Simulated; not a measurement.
# Bands of BaAu5

```yaml
crystal:
  lattice:
    - [5.69000, 0.00000, 0.00000]
    - [-2.84500, 4.92768, 0.00000]
    - [0.00000, 0.00000, 4.54200]
  atoms:
    - { symbol: Ba, position: [0.00000, 0.00000, 0.00000] }
    - { symbol: Au, position: [0.33333, 0.66667, 0.00000] }
    - { symbol: Au, position: [0.66667, 0.33333, 0.00000] }
    - { symbol: Au, position: [0.50000, 0.00000, 0.50000] }
    - { symbol: Au, position: [0.50000, 0.50000, 0.50000] }
    - { symbol: Au, position: [0.00000, 0.50000, 0.50000] }
```

Atom numbers follow the list: Ba1, Au2, Au3, Au4, Au5, Au6.

The geometry is COD entry 1510547, unchecked; take it as a test cell.

No spin–orbit coupling, which matters for the heavy atoms here.

Method: DFT, PBE, all-electron LAPW, scalar-relativistic.

The runs use a Γ-centred 6×6×7 k mesh, Fermi–Dirac smearing of 0.05 eV, basis error target 1 meV/atom, no spin polarisation.

Points in fractions of the reciprocal vectors of this cell: Γ (0, 0, 0), M (0.5, 0, 0), K (0.333, 0.333, 0), A (0, 0, 0.5), L (0.5, 0, 0.5), H (0.333, 0.333, 0.5). The path joins them by straight lines in the order Γ–M–K–Γ–A–L–H–A–L; legs that retrace an earlier one aren't tabulated. Energies are in eV from the Fermi level.

Question: Is there a gap?

Answer: none: with an odd electron count and no spin polarisation the bands can't all be full, a metal in this set-up (spin order or a larger cell could open a gap).

Question: List the levels between -20 and 10 eV at the symmetry points.

Answer: 
Γ: -13.20 (×2), -13.02, -9.29, -7.04, -6.27 (×2), -6.16 (×2), -6.07, -5.81 (×2), -5.70, -5.23, -4.93 (×2), -4.11 (×2), -4.10 (×2), -4.01, -3.68, -3.60 (×2), -3.28 (×2), -2.13, -2.02 (×2), -1.60, 0.30 (×2), 0.37, 1.58 (×2), 1.66, 4.56 (×2), 5.46 (×2), 5.50, 6.35, 6.97 (×2), 7.01 (×2), 7.07, 8.06, 8.53, 8.99, 9.95 (×2)
M: -13.36, -13.21, -13.04, -8.06, -7.17, -6.23, -6.17, -6.05, -5.89, -5.79, -5.73, -5.66, -5.61, -4.98, -4.97, -4.88, -4.52, -4.37, -4.11, -3.84, -3.81, -3.77, -3.76, -3.66, -3.64, -3.59, -3.37, -3.30, -3.27, -2.03, -0.76, 0.01, 1.57, 2.30, 2.80, 3.49, 4.18, 4.34, 4.73, 5.45, 6.11, 6.18, 6.63, 7.32, 7.66, 7.73, 8.11, 8.21, 8.33, 9.01, 9.10, 9.43, 9.69, 9.99
K: -13.29 (×2), -13.04, -7.57 (×2), -6.21 (×2), -6.00 (×2), -5.94, -5.70, -5.60, -5.59, -4.88 (×2), -4.55 (×2), -4.30, -4.03 (×2), -3.82 (×2), -3.79, -3.75, -3.58, -3.56 (×2), -3.11 (×2), -2.38, -2.03, 1.42, 1.88 (×2), 2.47 (×2), 4.45 (×2), 5.50, 6.36 (×2), 6.85, 7.03 (×2), 7.45, 7.52 (×2), 7.53, 8.02 (×2), 9.11, 9.53, 9.96 (×2)
A: -13.34, -13.20 (×2), -7.87, -7.54, -6.81 (×2), -6.15, -5.56 (×2), -5.29, -5.23 (×2), -4.75, -4.71, -4.66 (×2), -4.58 (×2), -4.24 (×2), -3.73, -3.55 (×2), -2.99 (×2), -2.97, -2.13, -2.12 (×2), -0.54, -0.35 (×2), 0.48 (×2), 2.45, 3.27 (×2), 5.27, 6.15, 7.46, 7.53 (×2), 8.06 (×2), 8.35 (×2), 8.40, 8.46 (×2), 8.61 (×2), 8.74, 8.79
L: -13.29, -13.26, -13.18, -7.17, -7.07, -6.49, -6.27, -6.15, -5.81, -5.78, -5.27, -5.23, -5.19, -5.02, -4.85, -4.79, -4.79, -4.70, -4.56, -4.28, -4.18, -4.12, -3.62, -3.58, -3.55, -3.48, -3.12, -2.99, -2.42, -2.14, -2.09, -1.28, 1.14, 1.54, 1.74, 3.42, 3.86, 4.92, 5.17, 5.71, 6.35, 6.55, 6.75, 7.12, 7.55, 7.60, 7.68, 7.89, 8.74, 9.67, 9.79
H: -13.29, -13.22 (×2), -6.72 (×2), -6.62 (×2), -6.31, -5.86, -5.80, -5.54 (×2), -5.38 (×2), -4.91 (×2), -4.32, -4.23 (×2), -4.14, -3.82, -3.76, -3.74 (×2), -3.52, -3.38 (×2), -3.11, -2.64 (×2), -1.36 (×2), 0.18, 0.54, 3.59 (×2), 3.89 (×2), 5.40, 5.64, 7.10 (×2), 7.12, 7.15, 7.61, 7.63 (×2), 8.66 (×2), 8.85 (×2)

The run behind this (6 atoms in its input) needed 4.5 min (wall time) on 2 threads (processor not recorded). The program was a development build.
